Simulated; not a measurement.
# SrO2: checking dH/dP = V

Method: DFT PBE, scalar-relativistic, plane waves, PAW. Settings: 420 eV cutoff, 10×10×10 k-mesh, Gaussian smearing of 0.02 eV, no spin polarisation.

Reference structure (relaxed):

```
Sr O
1.0
    -1.78149    1.78149    3.40887
     1.78149   -1.78149    3.40887
     1.78149    1.78149   -3.40887
Sr O
1 2
Direct
  0.00000 0.00000 0.00000
  0.38981 0.38981 0.00000
  0.61019 0.61019 0.00000
```

Cell and atoms were relaxed at each target pressure within the start's symmetry (I4/mmm), at zero temperature; other phases can be more stable under pressure. H = E + PV with P the target; E is the free energy at the smearing used, whose derivative the pressure is, per atom and counted from zero pressure.

| P (GPa) | V (Å³/atom) | E − E0 (meV) | H − H0 (meV) |
| --- | --- | --- | --- |
| 0 | 14.425 | 0.0 | 0.0 |
| 1 | 14.228 | 0.6 | 89.4 |
| 4 | 13.720 | 8.3 | 350.9 |
| 12 | 12.750 | 55.1 | 1010.1 |
| 25 | 11.714 | 171.8 | 1999.7 |
| 50 | 10.483 | 451.6 | 3723.1 |
| 90 | 9.319 | 947.4 | 6182.2 |

Task: Thermodynamics gives dH/dP = V along a relaxed path. Integrate V over P by the trapezoid rule and compare with the computed enthalpies.

Result: With 1 eV/Å³ = 160.22 GPa, each step adds the mean volume times ΔP / 160.22:
| P (GPa) | ∫V dP (meV) | H − H0 (meV) | difference (meV) |
| --- | --- | --- | --- |
| 1 | 89.4 | 89.4 | 0.0 |
| 4 | 351.1 | 350.9 | 0.2 |
| 12 | 1011.9 | 1010.1 | 1.9 |
| 25 | 2004.5 | 1999.7 | 4.8 |
| 50 | 3736.3 | 3723.1 | 13.2 |
| 90 | 6208.2 | 6182.2 | 25.9 |

V(P) curves upward, so the trapezoid rule runs high; integrating a smooth curve through the same points puts that excess at about 26.0 meV at 90 GPa, against the 25.9 meV found.

Task: At 90 GPa, how much of the enthalpy change is stored energy and how much is the PV term?

Result: E rises by 947 meV/atom and PV is 90 × 9.319 / 160.22 = 5235 meV/atom, so PV makes 85 % of ΔH. So between rival structures at high pressure a small difference in volume can outweigh the difference in energy: 1 % of this volume is worth 52.3 meV/atom at this pressure.

Task: What bulk modulus do the lowest pressures give?

Result: From the pressures that the runs reached, -1.01 GPa (14.658 Å³) and 1.00 GPa (14.228 Å³), B = −ΔP/Δln V = 2.01 / 0.0298 = 67 GPa, a mean over that range.

Task: The gap is 2.961 eV at -1.01 GPa and 3.008 eV at 1.00 GPa. What pressure coefficient and volume deformation potential follow?

Result: dE_g/dP = 23.0 meV/GPa, and a_V = dE_g/d ln V = −B dE_g/dP = -1.55 eV. If the edges move to other points of the zone within the range, this is a mean of two slopes. Gaps are Kohn–Sham gaps over the whole zone.

Cost: 16 of the runs behind this (inputs of 3 atoms) took 2.3 to 31 s of wall time each (median 8.4 s), on one thread (processor not recorded). Of these: PBE cell relaxation, 31 s. The program was a development build.
